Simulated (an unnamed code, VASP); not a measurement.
One calculation of KI, two programs

```
K I
1.0
     0.00000    3.36475    3.36475
     3.36475    0.00000    3.36475
     3.36475    3.36475    0.00000
K I
1 1
Direct
  0.00000 0.00000 0.00000
  0.50000 0.50000 0.50000
```

Alike in both runs: task relaxation of cell and atoms; functional PBE; k mesh 6 × 6 × 6; occupations gaussian, width 0.02 eV; no spin polarisation.

|  | VASP | unnamed code |
| --- | --- | --- |
| version | VASP 6.6.1 | unnamed code |
| potentials or method | VASP PAW PBE potentials, release 64 (K_sv, I) | scalar-relativistic, plane waves, PAW |
| plane-wave cutoff (eV) | 600 | 420 |
| valence electrons in the cell | 16 | 26 |

The unnamed code gave:

* gap on the k mesh at the Fermi level, each at its own relaxed structure (eV): 3.85
* relaxed volume (Å³/atom): 46.44
* relaxed cell length with the largest relative difference (Å): 5.083
* energy change over the relaxation (meV/atom): -70

Question: Which values does VASP return?

Answer: gap on the k mesh at the Fermi level, each at its own relaxed structure (eV): 3.85; relaxed volume (Å³/atom): 46.29; relaxed cell length with the largest relative difference (Å): 5.078; energy change over the relaxation (meV/atom): -72.

The two sets of potentials don't hold the same shells in valence.

Caveats: the volume moved by over 15 % (VASP); spin-orbit coupling is left out, which moves the levels of the heavy elements.
